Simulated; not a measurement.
Ti3Nb:

```xyz
4
Lattice="-1.9776 1.9776 4.4915 1.9776 -1.9776 4.4915 1.9776 1.9776 -4.4915" Properties=species:S:1:pos:R:3 pbc="T T T"
Nb   -0.0331    0.0012    0.0182
Ti   -0.0146    0.0235    4.4988
Ti    1.9539    0.0251    2.2553
Ti   -0.0353    1.9491    2.2380
```

The cell comes from a database or a generator and needn't be the stable form of this composition.

The cell isn't the ideal one: atoms moved at random, drawn with an rms of 0.05 Å.

Below is the output of the program for this cell. Logs are shortened: lines on timing, memory, paths and dates and some standing lists are left out, and cuts for length are marked.

```text
Warning: RAYON_NUM_THREADS=2 ignored (pool sized by the plan → 2); use --threads N
Engine: dft, x86_64-unknown-linux-gnu
Pseudopotentials: kind: paw
Pseudopotential: Nb, paw, valence charge 13, recommended cutoff 420 eV (normal), Nb.paw
Pseudopotential: Ti, paw, valence charge 12, recommended cutoff 420 eV (normal), Ti.paw
Functional definition: PBE
  parameter kappa = 0.804
  parameter beta = 0.06672455060314922
  exchange = pbe_x(kappa = kappa, mu = beta*pi^2/3)
  correlation = pbe_c(beta = beta)
Crystal: 4 atoms, lattice volume = 70.261 Å³
Basis set: ecut = 420 eV, 1371 PW (Γ), exchange–correlation on 72×72×72 points (8 copies of the dense FFT grid, shifted against one another)
Bands: 30, of which v1, the nominal top of the filled ones, is band 25 counted from 1 (24 counted from 0)
Symmetry: 1 space group operations
Space group: P1 (ITA 1), of the structure as read, at distance tolerance 4.1e-5 Å
k-points: 365 of 729 (time reversal used)
Non-local potential: Nb, projectors of the file, l = 0: 3, l = 1: 2, l = 2: 2, l = 3: 1
Non-local potential: Ti, projectors of the file, l = 0: 3, l = 1: 2, l = 2: 3, l = 3: 1
PAW form: soft (Blöchl's): semilocal exchange-correlation on the pseudo side does not see the compensation charge
PAW one-centre angular grid: Nb, 590 points (default); XC on 64 Gauss nodes
PAW one-centre angular grid: Ti, 590 points (default); XC on 64 Gauss nodes
Initial density: superposition of atomic densities (neutral atoms: chi_scale 0, normalization atom), corrected by the library's trained network
Initial wavefunctions: pseudopotential atomic-orbital guess
Functional: x = pbe(κ = 0.804, μ = 0.2195149727645171), c = pbe(β = 0.06672455060314922)
SCF iter   1: F=—  HF=-12050.968225 eV  |F-HF|=—  |Δ(HF+E_count)|=         —  Δρ=5.57e-3  dr2=2.33e-2  ethr=1.77e-3  ⟨swp⟩=4.1  Hψ=42088  notcnv=0
preconditioner: auto → Kerker (q_TF=auto, 2.569 Å⁻¹)  [metal: Δε(μ)=0.000 eV  Ē_g=2.626 eV  σ=0.050 eV  W_gap=0.00  n_scr=14 (ndim 8)  ℏωp=18.3 eV  f_vac=0.000  D(μ)=6.69/eV (n_scr^D=92)]
SCF iter   2: F=—  HF=-12050.965603 eV  |F-HF|=—  |Δ(HF+E_count)|=   2.62e-3  Δρ=2.70e-3  dr2=4.93e-3  ethr=4.76e-5  ⟨swp⟩=1.0  Hψ=13880  notcnv=0
SCF iter   3: F=—  HF=-12050.965343 eV  |F-HF|=—  |Δ(HF+E_count)|=   2.60e-4  Δρ=4.60e-4  dr2=8.29e-5  ethr=1.01e-5  ⟨swp⟩=2.1  Hψ=13104  notcnv=0
SCF iter   4: F=—  HF=-12050.965363 eV  |F-HF|=—  |Δ(HF+E_count)|=   1.96e-5  Δρ=1.16e-4  dr2=7.43e-6  ethr=1.69e-7  ⟨swp⟩=2.1  Hψ=13470  notcnv=0
SCF iter   5: F=—  HF=-12050.965364 eV  |F-HF|=—  |Δ(HF+E_count)|=   8.85e-7  Δρ=1.91e-5  dr2=1.79e-7  ethr=1.52e-8  ⟨swp⟩=2.0  Hψ=13571  notcnv=0
SCF iter   6: F=-12050.965364 eV  HF=-12050.965364 eV  |F-HF|=9.70e-10  |Δ(HF+E_count)|=   3.36e-8  Δρ=4.70e-6  dr2=8.71e-9  ethr=2.04e-10  ⟨swp⟩=8.5  Hψ=66219  notcnv=0
SCF 1 converged in 6 iterations: F = -12050.965364 eV  dr2 = 8.71e-9
  greatest PAW one-centre occupation: 0.999 electrons in one spin orbital (limit 2), on the Ti atom at site 2 (counted from 0), in its partial waves of l = 0
SCF converged after 6 iterations
Free energy (F): -12050.965364 eV
Harris-Foulkes:  -12050.965364 eV  (|F-HF|=9.70e-10)
Internal energy: -12050.909912 eV  (E = F + TS)
E sigma→0 (E₀):  -12050.937638 eV
Entropy (-TS):   -0.055452 eV (-13.863 meV/atom)
Fermi energy:    14.407731 eV
--- Per-component energies (eV) ---
  E_band       = -543.229452
  E_kinetic    = 1212.098402
  E_local      = -3142.531286  (includes V_loc(G=0)·N_el)
  E_nonlocal   = 144.551953
  E_hartree    = 1220.877256
  E_xc         = -467.833469
  E_vxc        = -578.630952  (∫ρ·V_xc dr)
  E_paw        = -6216.294078  (= ΣΔE_a)
  E_vpaw       = -620.470670  (= ΣTr[D̂ρ^β])
  E_aug_tail   = 0.000377  (compensation charges beyond the density's cutoff)
  E_ewald      = -4801.779067
  E_smearing   = -0.055452  (= −TS)
  E_closure    = 0.000000  (closes the sum)
  Σ components = -12050.965364   (vs F -12050.965364, Δ=0.00e0)
--- Forces (eV/Å), atoms counted from 1 ---
  atom   1  Nb     0.10495580     0.09908125    -0.04245882
  atom   2  Ti    -0.12431308    -0.15701800     0.01674299
  atom   3  Ti    -0.05384583    -0.25443665    -0.00968357
  atom   4  Ti     0.07319928     0.31236731     0.03539930
  max |Σ_I F_I| component: 6.09e-6 eV/Å
--- Stress (GPa, compression-positive) ---
        0.025032       0.025461       0.015974
        0.025461       0.022233      -0.049796
        0.015974      -0.049795      -0.622443
  P = ⅓ Tr σ = -0.1917 GPa (-1.917 kbar)
--- Band table (eV; the first three rows and the last of 365) ---
  k-point 0: bands = ["-42.2410", "-42.0990", "-42.0779", "-39.8656", "-18.6659", "-18.6640", "-18.6372", "-18.4342", "-18.4329", "-18.3577", "-18.2225", "-18.2153", "-18.1854", "-15.9367", "-15.9357", "-15.9120", "8.3648", "11.4246", "11.9173", "12.4366", "12.6456", "13.7423", "13.7502", "14.2406", "14.2482", "14.4726", "15.6448", "15.6591", "16.0962", "16.2139"]
  k-point 1: bands = ["-42.2324", "-42.1064", "-42.0780", "-39.8665", "-18.6847", "-18.6133", "-18.6105", "-18.4701", "-18.4219", "-18.3333", "-18.2724", "-18.2149", "-18.1898", "-15.9641", "-15.9355", "-15.9138", "8.6649", "11.6646", "12.1626", "12.6125", "12.8246", "13.3672", "13.8602", "13.9529", "14.4159", "14.6348", "15.3655", "15.5184", "15.7425", "16.2858"]
  k-point 2: bands = ["-42.2103", "-42.1248", "-42.0790", "-39.8680", "-18.7237", "-18.5587", "-18.5308", "-18.4967", "-18.4349", "-18.3677", "-18.3005", "-18.2093", "-18.1978", "-16.0034", "-15.9332", "-15.9184", "9.4958", "12.2321", "12.6030", "12.8643", "12.9382", "13.2501", "13.3385", "14.2230", "14.7314", "14.8243", "14.9119", "14.9490", "15.9784", "16.0259"]
  k-point 364: bands = ["-42.1940", "-42.1372", "-42.0813", "-39.8689", "-18.7252", "-18.5750", "-18.5437", "-18.4973", "-18.3850", "-18.3777", "-18.3015", "-18.2231", "-18.2029", "-16.0018", "-15.9407", "-15.9256", "10.2807", "12.1473", "12.4588", "12.6941", "13.2429", "13.3697", "13.5380", "14.1095", "14.3806", "14.8952", "15.0247", "15.0937", "15.7315", "15.9364"]
```

Q: Write the input and the command behind it.

A: Single point with PBE, no spin polarisation. The files as run (others can give the same):

input.yaml
```yaml
crystal:
  lattice:
    - [-1.977571, 1.977571, 4.491512]
    - [1.977571, -1.977571, 4.491512]
    - [1.977571, 1.977571, -4.491512]
  atoms:
    - { symbol: Nb, position: [0.002334, -0.006344, -0.008069] }
    - { symbol: Ti, position: [0.506752, 0.497129, 0.002249] }
    - { symbol: Ti, position: [0.257397, 0.74508, 0.500363] }
    - { symbol: Ti, position: [0.741932, 0.240224, 0.483877] }
hamiltonian:
  xc: pbe
  pseudopotentials: { kind: paw }
kpoints:
  mp_grid: { grid: [9, 9, 9] }
scf:
  occupations: { method: fermi_dirac, width: 0.05 }
output:
  forces: true
  stress: true
  eigenvalues: true
  write_density: true
  write_potential: true
  elf: true
  volumetric_format: npy
```

Potentials or basis: built-in PAW.
Command:
```bash
$ dft run input.yaml --threads 2 --pin off --max-ram 5120MiB --backend cpu --events-out ev --progress --plain --runs-dir out
```

Run time: the PBE single point behind this (4 atoms in its input) took 37 s of wall time on 2 threads of Intel Xeon at 2.8 GHz (Skylake/Cascade Lake), with a peak memory of 0.88 GiB. The host was shared, so the time is rough. The program was a development build.
